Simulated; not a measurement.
From a trial cell to the properties of Li3Sb

Computed with an electronic-structure code (plane waves, PAW, 420 eV cutoff): PBEsol, scalar-relativistic, no spin polarisation, Γ-centred 8×8×8 mesh, 0.05 eV Gaussian smearing. The datasets are the program's generated set soft_2.

The chain of runs began from a cell as deposited in COD, expanded in volume.

The start:

```xyz
4
Lattice="0.0000 3.2904 3.2904 3.2904 0.0000 3.2904 3.2904 3.2904 0.0000" Properties=species:S:1:pos:R:3 pbc="T T T"
Li    3.2904    3.2904    3.2904
Li    1.6452    1.6452    1.6452
Li    4.9356    4.9356    4.9356
Sb    0.0000    0.0000    0.0000
```

The first steps of the search for zero pressure:

```
run   level  k-mesh        kind  V (Å³/atom)  P (GPa)  gap on the mesh (eV)
  1  PBEsol   8×8×8  fixed cell        17.81     -1.3                  0.70
  2  PBEsol   8×8×8  fixed cell        17.65     -1.1                  0.71
```

Problem. At which volume does PBEsol reach zero pressure?

Solution. 17.07 Å³/atom, about 4.2 % under the start.

The steps that followed:

```
run   level  k-mesh        kind  V (Å³/atom)  P (GPa)  E − E(final) (meV/atom)  gap on the mesh (eV)
  3  PBEsol   8×8×8  fixed cell        17.07      0.0                      0.0                  0.72
```

The cell is relaxed to zero pressure at this level.

The final structure (symmetry read at 0.01 Å). It takes space group Fm-3m (No. 225, cubic). Conventional cell: a = 6.488 Å, b = 6.488 Å, c = 6.488 Å, α = 90.00°, β = 90.00°, γ = 90.00°. Li (site symmetry m-3m) has 8 Li at 2.81 Å as nearest neighbours. Li (site symmetry -43m) has 4 Li at 2.81 Å and 4 Sb at 2.81 Å as nearest neighbours. Sb (site symmetry m-3m) is surrounded by 8 Li at 2.81 Å. (Shells end 15 % past the nearest neighbour.)

| atom | site | symmetry | x | y | z |
| --- | --- | --- | --- | --- | --- |
| Li | 4b | m-3m | 0.5000 | 0.0000 | 0.0000 |
| Li | 8c | -43m | 0.2500 | 0.7500 | 0.7500 |
| Sb | 4a | m-3m | 0.0000 | 0.0000 | 0.0000 |

- At the final geometry the gap, band path included, is 0.72 eV.
- The equation of state gives B0 = 34 GPa and B0′ = 3.8.
- The elastic tensor is positive definite (smallest eigenvalue 22 GPa).
- Against the elements' standard states, run alike and uncorrected, the formation energy is -0.66 eV/atom.

**Why it comes out so.**

Formal charges Li⁺, Sb³⁻ balance and leave closed shells on every ion, so a band insulator is expected, and the gap is 0.72 eV.

Within 0.6 eV of the edges the projected states are 97 % Sb 5p at the top of the valence band and 87 % Li 2s at the bottom of the conduction band. The lowest excitation takes an electron from Sb back to Li, as in polar semiconductors.

Kohn–Sham gaps of semilocal functionals lie under measured ones, often by a third or more. For elements this heavy, spin–orbit coupling would shift levels and gaps; it isn't included here.

Wall times with 4 atoms in the input, where recorded: PBEsol single point (8 runs), 1.1 to 5.1 s each; PBEsol elastic-constant run, 25 s. They ran on 4 threads (processor not recorded). Each time covers all that its run computed. The program was a development build.
